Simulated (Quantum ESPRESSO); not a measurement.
TiPbO3:

```
CELL_PARAMETERS angstrom
3.87955 0.00000 0.00000
0.00000 3.87955 0.00000
0.00000 0.00000 4.28589
ATOMIC_POSITIONS crystal
Pb 0.00000 0.00000 0.12359
Ti 0.50000 0.50000 0.58251
O 0.50000 0.50000 0.99578
O 0.50000 0.00000 0.49416
O 0.00000 0.50000 0.49416
```

The cell is a database's computed one.

- Program: Quantum ESPRESSO 7.5
- Task: phonons
- Functional: BLYP
- Potentials or basis: PseudoDojo 0.4.1 SR PBE standard
- Cutoff: 1143 eV
- Density cutoff: 4572 eV
- k mesh: 4 × 4 × 4, shifted
- Occupations: fermi-dirac, width 0.05 eV
- Spin: no spin polarisation
- Mixing beta: 0.5
- Most SCF iterations: 120
- SCF threshold: 1e-09 Ry

The cell and the atoms were relaxed first, to 14.65 Å³/atom (a = 3.877 Å, b = 3.877 Å, c = 4.872 Å, α = 90.00°, β = 90.00°, γ = 90.00°), and the response was taken there.

```
Pb Ti O
1.0
     3.87727    0.00000    0.00000
     0.00000    3.87727    0.00000
     0.00000    0.00000    4.87202
Pb Ti O
1 1 3
Direct
  0.00000 0.00000 0.16102
  0.50000 0.50000 0.59805
  0.50000 0.50000 0.95624
  0.50000 0.00000 0.48745
  0.00000 0.50000 0.48745
```

The first run showed a gap, so the response started from a second, tighter run with fixed occupations.

Task: Which optical modes does the crystal have at the zone centre, and which show in infrared and Raman spectra?

Result: The optical modes are 4E + 3A1 + B1. Infrared active: 4E + 3A1. Raman active: 4E + 3A1 + B1.

Optical modes at Γ, degenerate ones joined, polar ones without the macroscopic field:
```csv
cm⁻¹,components,symmetry,active in,"IR intensity, summed ((D/Å)²/amu)"
93,2,E,IR and Raman,6.13
166,1,A1,IR and Raman,5.07
232,2,E,IR and Raman,49.34
256,2,E,IR and Raman,39.22
259,1,B1,Raman,0.00
408,1,A1,IR and Raman,10.78
485,2,E,IR and Raman,19.07
755,1,A1,IR and Raman,27.81
```

Zone-centre frequencies without and with the macroscopic field along z (cm⁻¹):
```csv
,optical modes in rising order
without,93 93 166 232 232 256 256 259 408 485 485 755
with the field,93 93 207 232 232 256 256 259 459 485 485 858
```

Caveat: the potentials were made for another functional, which shifts forces and pressure.

Time and hardware: the BLYP phonon run behind this needed 31 min (wall time) on one thread of Arm Neoverse V1. The host was shared with other jobs, which can slow a run.
